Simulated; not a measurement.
# Calculation log, SiOs (Pm-3m) (phonons)

Level of theory: PBEsol, PAW on the program's default frozen-core files (fitted under PBE), scalar-relativistic.

Cell and atoms were relaxed beforehand by PAW with this functional.

The structure is one entry of a database and needn't be the stable phase.

Launched as:

```sh
dft run input.yaml --threads 1 --pin off --max-ram 3072MiB --backend cpu --events-out ev --progress --plain --runs-dir out
```

input.yaml:

```yaml
crystal:
  lattice:
    - [2.93459541424, 0.0, 0.0]
    - [0.0, 2.93459541424, 0.0]
    - [0.0, 0.0, 2.93459541424]
  atoms:
    - { symbol: Si, position: [0.5, 0.5, 0.5] }
    - { symbol: Os, position: [0.0, 0.0, 0.0] }
kpoints:
  mp_grid: { grid: [12, 12, 12] }
scf:
  occupations: { method: fermi_dirac, width: 0.1 }
hamiltonian:
  xc: pbesol
  pseudopotentials: { kind: paw }
phonons:
  qmesh: [2, 2, 2]
  qpath:
    path:
      - [0.0, 0.0, 0.0]
      - [0.0, 0.5, 0.0]
      - [0.5, 0.5, 0.0]
      - [0.0, 0.0, 0.0]
      - [0.5, 0.5, 0.5]
      - [0.0, 0.5, 0.0]
      - [0.5, 0.5, 0.5]
      - [0.5, 0.5, 0.0]
    npoints: 6
  temperatures: { t_min: 0, t_max: 1000, t_step: 100 }
```

Output:

```
Warning: RAYON_NUM_THREADS=1 ignored (pool sized by the plan → 1); use --threads N
Engine: dft, aarch64-unknown-linux-gnu
Pseudopotentials: kind: paw
Pseudopotential: Si, paw, valence charge 4, recommended cutoff 420 eV (normal), Si.paw
Pseudopotential: Os, paw, valence charge 16, recommended cutoff 420 eV (normal), Os.paw
Functional definition: PBEsol
  exchange = pbesol_x
  correlation = pbesol_c
Crystal: 4 atoms, lattice volume = 50.545 Å³
Basis set: ecut = 420 eV, 967 PW (Γ), exchange–correlation on 40×40×80 points (8 copies of the dense FFT grid, shifted against one another)
Bands: 25, of which v1, the nominal top of the filled ones, is band 20 counted from 1 (19 counted from 0)
Symmetry: 32 space group operations
k-points: 112 of 864
Non-local potential: Si, projectors of the file, l = 0: 2, l = 1: 2, l = 2: 2
Non-local potential: Os, projectors of the file, l = 0: 3, l = 1: 2, l = 2: 2, l = 3: 1
PAW form: soft (Blöchl's): semilocal exchange-correlation on the pseudo side does not see the compensation charge
PAW frozen core: Si, regenerated for the run's functional, and the local potential with it (the file was generated under x = pbe(κ = 0.804, μ = 0.2195149727645171), c = pbe(β = 0.06672455060314922))
PAW frozen core: Os, regenerated for the run's functional, and the local potential with it (the file was generated under x = pbe(κ = 0.804, μ = 0.2195149727645171), c = pbe(β = 0.06672455060314922))
PAW one-centre angular grid: Si, 110 points (default); XC on 64 Gauss nodes
PAW one-centre angular grid: Os, 590 points (default); XC on 64 Gauss nodes
Initial density: handed on by an earlier stage of this run
Initial wavefunctions: those handed on with the density
Functional: x = pbesol(κ = 0.804, μ = 0.12345679012345678), c = pbesol(β = 0.046)
SCF iter   1: F=—  HF=-23746.744446 eV  |F-HF|=—  |Δ(HF+E_count)|=         —  Δρ=3.90e-7  dr2=3.70e-11  ethr=1.56e-12  ⟨swp⟩=4.3  Hψ=10088  notcnv=0
preconditioner: auto → Kerker (q_TF=auto, 2.624 Å⁻¹)  [metal: Δε(μ)=0.074 eV  Ē_g=7.980 eV  σ=0.100 eV  W_gap=0.18  n_scr=16 (ndim 8)  ℏωp=25.6 eV  f_vac=0.000  D(μ)=0.89/eV (n_scr^D=2)]
SCF iter   2: F=-23746.744446 eV  HF=-23746.744446 eV  |F-HF|=0.00e0  |Δ(HF+E_count)|=  1.46e-11  Δρ=2.06e-7  dr2=1.04e-11  ethr=1.00e-12  ⟨swp⟩=3.4  Hψ=7560  notcnv=0
SCF 1 converged in 2 iterations: F = -23746.744446 eV  dr2 = 1.04e-11
  greatest PAW one-centre occupation: 1.000 electrons in one spin orbital (limit 2), on the Os atom at site 3 (counted from 0), in its partial waves of l = 0
Crystal: 2 atoms, lattice volume = 25.272 Å³
Basis set: ecut = 420 eV, 485 PW (Γ), exchange–correlation on 40×40×40 points (8 copies of the dense FFT grid, shifted against one another)
Bands: 14, of which v1, the nominal top of the filled ones, is band 10 counted from 1 (9 counted from 0)
Symmetry: 48 space group operations
k-points: 84 of 1728
Initial density: read from a saved state, or passed on in memory by an earlier SCF of this step, an earlier step, the calling program or the single point that the run made first
Initial wavefunctions: pseudopotential atomic-orbital guess
[... 74 lines left out ...]
SCF 9 converged in 6 iterations: F = -23746.744399 eV  dr2 = 1.07e-12
iter 1 solved again at ethr=2.81e-8 eV; its pass at ethr=3.10e-3 eV (dr2=1.13e-5 eV) is discarded
SCF iter   1: F=—  HF=-23746.744418 eV  |F-HF|=—  |Δ(HF+E_count)|=         —  Δρ=1.34e-4  dr2=1.39e-5  ethr=2.81e-8  ⟨swp⟩=2.1  Hψ=10743  notcnv=0
SCF iter   2: F=—  HF=-23746.744419 eV  |F-HF|=—  |Δ(HF+E_count)|=   3.07e-7  Δρ=8.09e-5  dr2=5.16e-6  ethr=2.81e-8  ⟨swp⟩=1.1  Hψ=2477  notcnv=0
SCF iter   3: F=—  HF=-23746.744415 eV  |F-HF|=—  |Δ(HF+E_count)|=   4.25e-6  Δρ=7.87e-6  dr2=3.70e-8  ethr=1.29e-8  ⟨swp⟩=2.0  Hψ=3589  notcnv=0
SCF iter   4: F=—  HF=-23746.744418 eV  |F-HF|=—  |Δ(HF+E_count)|=   3.61e-6  Δρ=2.01e-6  dr2=2.14e-9  ethr=9.26e-11  ⟨swp⟩=2.0  Hψ=3640  notcnv=0
SCF iter   5: F=—  HF=-23746.744418 eV  |F-HF|=—  |Δ(HF+E_count)|=  6.66e-10  Δρ=2.49e-7  dr2=2.78e-11  ethr=5.36e-12  ⟨swp⟩=2.0  Hψ=3557  notcnv=0
SCF iter   6: F=-23746.744418 eV  HF=-23746.744418 eV  |F-HF|=7.28e-12  |Δ(HF+E_count)|=  7.28e-12  Δρ=3.22e-8  dr2=4.30e-13  ethr=1.00e-12  ⟨swp⟩=5.0  Hψ=9546  notcnv=0
SCF 10 converged in 6 iterations: F = -23746.744418 eV  dr2 = 4.30e-13
SCF converged after 2 iterations
Free energy (F): -23746.744446 eV
Harris-Foulkes:  -23746.744446 eV  (|F-HF|=0.00e0)
Internal energy: -23746.715297 eV  (E = F + TS)
E sigma→0 (E₀):  -23746.729872 eV
Entropy (-TS):   -0.029148 eV (-7.287 meV/atom)
Fermi energy:    20.706852 eV
--- Per-component energies (eV) ---
  E_band       = -182.691411
  E_kinetic    = 1224.894525
  E_local      = -2296.578428  (includes V_loc(G=0)·N_el)
  E_nonlocal   = 50.909748
  E_hartree    = 970.034367
  E_xc         = -647.181674
  E_vxc        = -670.918111  (∫ρ·V_xc dr)
  E_paw        = -18758.831018  (= ΣΔE_a)
  E_vpaw       = -431.067801  (= ΣTr[D̂ρ^β])
  E_aug_tail   = -0.000157  (compensation charges beyond the density's cutoff)
  E_ewald      = -4290.521649
  E_core_change = 0.558987  (= ΣΔE_core)
  E_smearing   = -0.029148  (= −TS)
  E_closure    = 0.000000  (closes the sum)
  Σ components = -23746.744446   (vs F -23746.744446, Δ=0.00e0)
--- Forces (eV/Å), atoms counted from 1 ---
  atom   1  Si     0.00000000     0.00000000     0.00000000
  atom   2  Os    -0.00000000     0.00000000     0.00000000
  atom   3  Si     0.00000000     0.00000000     0.00000000
  atom   4  Os    -0.00000000     0.00000000     0.00000000
  max |Σ_I F_I| component: 7.89e-31 eV/Å
--- Phonons: 6 displaced members + 3 references (amplitude of the first 0.0025 Å, Σ member SCF iterations 37) ---
  ASR residual: 8.881e-5 → 0.000e0 eV/Å²; symmetrization residual: 1.504e-4 eV/Å²
  largest component of a force at the reference: 7.9e-31 eV/Å
  ASR residual per site (eV/Å²): 8.88e-5 8.60e-5
  Γ frequencies (cm⁻¹): 0.00 0.00 0.00 239.91 239.91 239.91
--- Phonons (by wavevector): 4 wavevectors in 3 supercells ---
  supercell 1 (2 cells, vectors [1, 0, 0], [0, 1, 0], [0, 0, 2] in multiples of the cell's): 2 displaced members by 0.0025 Å; free energy -23746.744446 eV; taken off its force constants: by the sum rule 8.9e-5, by the ...
  symmetry images taken by strict's conditions (phonons.symmetry_images: auto; settled by no image being taken that strict refuses)
  supercell 2 (2 cells, vectors [1, 0, 0], [0, 1, -1], [0, 0, 2] in multiples of the cell's): 2 displaced members by 0.0025 Å; free energy -23746.744446 eV; taken off its force constants: by the sum rule 8.3e-5, by the ...
  symmetry images taken by strict's conditions (phonons.symmetry_images: auto; settled by no image being taken that strict refuses)
  supercell 3 (2 cells, vectors [0, 1, -1], [-1, 1, 0], [0, 0, 2] in multiples of the cell's): 2 displaced members by 0.0025 Å; free energy -23746.744446 eV; taken off its force constants: by the sum rule 8.3e-5, by the ...
  symmetry images taken by strict's conditions (phonons.symmetry_images: auto; settled by no image being taken that strict refuses)
  q = [0.0000, 0.0000, 0.0000] (star 1, supercell 1; hermiticity 0.00e0, symmetrization 1.51e-6): -0.00 -0.00 0.00 239.91 239.91 239.91
  q = [0.0000, 0.0000, -0.5000] (star 3, supercell 1; hermiticity 1.71e-16, symmetrization 2.07e-16): 90.39 90.39 204.04 304.19 304.19 511.73
  q = [0.0000, -0.5000, -0.5000] (star 3, supercell 2; hermiticity 1.68e-16, symmetrization 8.62e-16): 94.94 172.92 172.92 231.45 320.89 320.89
  q = [-0.5000, -0.5000, -0.5000] (star 1, supercell 3; hermiticity 1.61e-16, symmetrization 1.17e-15): 189.28 189.28 189.28 348.41 348.41 348.41
  joined force constants: q→R imaginary residual 1.24e-17
  density of states and harmonic sums: on the 22×22×22 q-mesh, interpolated from the force constants of a 2×2×2 supercell (no non-analytic term)
  largest difference from the sums on the solved wave vectors: F 4.78e-2 eV, S 8.01e-5 and C_V 3.23e-5 eV/K
```

The run converged.

**Zone-centre phonons**

Harmonic phonons of a crystal by Kohn-Sham DFT at the given cell, standard atomic masses, acoustic sum rule imposed; negative wavenumbers are unstable modes; optical zone-centre levels upwards with Mulliken labels, activity, and the element with most of the kinetic energy.

```json
{"Point group": "m-3m"}
```

```tsv
number	phonon wavenumber (cm⁻¹)	label	infrared	raman	lead element
1	239.9	T1u	yes	no	Si
```

Phonons on the q mesh:

One row a degenerate set, branches counted upwards.

| Quantity | Value |
| --- | --- |
| Unstable phonons | no |

```csv
point,q a (r.l.u.),q b (r.l.u.),q c (r.l.u.),branch,phonon wavenumber (cm⁻¹),degeneracy
Gamma,0,0,0,4,239.9,3
X,0.5,0,0,1,90.4,2
X,0.5,0,0,3,204,1
X,0.5,0,0,4,304.2,2
X,0.5,0,0,6,511.7,1
M,0.5,0.5,0,1,94.9,1
M,0.5,0.5,0,2,172.9,2
M,0.5,0.5,0,4,231.4,1
M,0.5,0.5,0,5,320.9,2
R,0.5,0.5,0.5,1,189.3,3
R,0.5,0.5,0.5,4,348.4,3
```

**Harmonic thermodynamics**

Sums over wave vectors interpolated from the q mesh.

```json
{"Zero point energy": "43.55 meV/atom"}
```

```
temperature (K)  phonon heat capacity (k_B/atom)  phonon entropy (k_B/atom)  phonon free energy (meV/atom)
            100                            1.395                     0.8366                          41.16
            200                            2.335                      2.149                          28.11
            300                            2.664                      3.169                              5
            400                            2.802                      3.957                         -25.83
            500                             2.87                       4.59                         -62.75
            600                            2.908                      5.117                         -104.6
            700                            2.932                      5.567                         -150.7
            800                            2.948                       5.96                         -200.4
            900                            2.959                      6.308                         -253.3
           1000                            2.966                       6.62                           -309
```

Limits of these numbers: frozen-core PAW files fitted under PBE, their cores solved anew for the functional of the run; responses of metals move with mesh and smearing; no spin-orbit coupling on heavy atoms; activity by symmetry alone, a metal screens infrared modes; coarse q mesh.

It took 2.2 min on 1 thread of Arm Neoverse V2, on a shared host, peak memory 0.61 GiB.
